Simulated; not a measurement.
LiPt: the change of pressure and energy less free atoms with volume scale

Periodic Kohn-Sham DFT of a crystal at fixed atoms, scaled to volume_scale times the given cell; pressure positive in compression, energy less spherical unpolarised free atoms, largest_vzz the field gradient of largest size among the nuclei. The results are calculated, by an electronic-structure code.

The cell before it is scaled or strained (space group P-6m2, No. 187):
```
LiPt
1.0
      2.7463     0.0000     0.0000
     -1.3731     2.3783     0.0000
      0.0000     0.0000     4.1705
Li Pt
1 1
Direct
  0.00000 0.00000 0.50000
  0.66667 0.33333 0.00000
```

Settings of every row: method all-electron LAPW; functional PBE; relativity scalar; k mesh 14x14x8; filling fermi-dirac; smearing width 0.03 eV; basis error target 0.5 meV/atom; nucleus gaussian.

Atom start moment: 0 on all atoms.

Limits: no spin-orbit coupling on heavy atoms; the cell comes from a prototype or a list of computed structures and needn't be the stable phase.

| row | volume scale | V (Å³/atom) | pressure (GPa) | energy less free atoms (eV/atom) |
| --- | --- | --- | --- | --- |
| 1 | 0.95 | 12.939 | 10.352 | -4.5953 |
| 2 | 0.975 | 13.279 | ? | ? |
| 3 | 1 | 13.62 | 2.463 | -4.6217 |
| 4 | 1.025 | 13.96 | -0.688 | -4.6235 |
| 5 | 1.05 | 14.301 | -3.401 | -4.6191 |

Question: what pressure and energy less free atoms should row 2 give?

Worked fit of pressure. Take u = (V_r/V)^(2/3) − 1 with V_r = 13.79 Å³ an atom, which is twice the finite (Eulerian) strain; such expansions in the strain, on which the Birch-Murnaghan equation of state is built, carry the rest volume and the bulk modulus. The shown rows have u = 0.04338, 0.0083, -0.00814, -0.02397. Least squares give pressure = 0.8286 + 191.765 × u + 640 × u² GPa; a straight line predicts inner rows, each left out in turn, worse (root mean square 0.44 against 0.0039 GPa). The rows lie off it by 0.000, -0.001, 0.002, -0.001. The pressure vanishes at u = -0.0044, or V = 13.88 Å³ an atom, and there the bulk modulus at fixed shape and fractions is B = −V dP/dV = (2/3)(1 + u) dP/du = 124 GPa. Letting shape and atoms relax would as a rule lower it, by much in layered, chain or molecular crystals. The withheld row has u = 0.02549, so the fit gives 0.8286 + 191.765 × (0.02549) + 640 × (0.02549)² = 6.133 GPa.

The calculation gave 6.117 GPa. The fit lies 0.016 GPa (0.12 % of the column's range) above it; its largest miss of a shown row is 0.002 GPa.

Worked fit of energy less free atoms. Take u = (V_r/V)^(2/3) − 1 with V_r = 13.79 Å³ an atom, which is twice the finite (Eulerian) strain; such expansions in the strain, on which the Birch-Murnaghan equation of state is built, carry the rest volume and the bulk modulus. The shown rows have u = 0.04338, 0.0083, -0.00814, -0.02397. Least squares give energy less free atoms = −4.62345 + 0.1134 × u + 12.342 × u² eV/atom; a straight line predicts inner rows, each left out in turn, worse (root mean square 0.0085 against 0.00011 eV/atom). The rows lie off it by 0.0000, 0.0000, 0.0001, 0.0000. Its lowest point lies at u = -0.0046, or V = 13.89 Å³ an atom, and the curvature there gives the bulk modulus at fixed shape and fractions, B = (4/9)(1 + u)² E″(u)/V = 125 GPa. Letting shape and atoms relax would as a rule lower it, by much in layered, chain or molecular crystals. The withheld row has u = 0.02549, so the fit gives −4.62345 + 0.1134 × (0.02549) + 12.342 × (0.02549)² = -4.6125 eV/atom.

The calculation gave -4.6127 eV/atom. The fit lies 0.0002 eV/atom (0.71 % of the column's range) above it; its largest miss of a shown row is 0.0001 eV/atom.

Cost: 5 timed runs behind this (inputs of 2 atoms) needed 27 to 39 s of wall time each (median 31 s), on one thread of Intel Xeon 6975P-C (Granite Rapids). Launch command: `dft run input.yaml --threads 1 --pin off --max-ram 2048MiB --backend cpu --events-out ev --progress --plain --runs-dir out`. The hosts were shared, and the program was a development build.
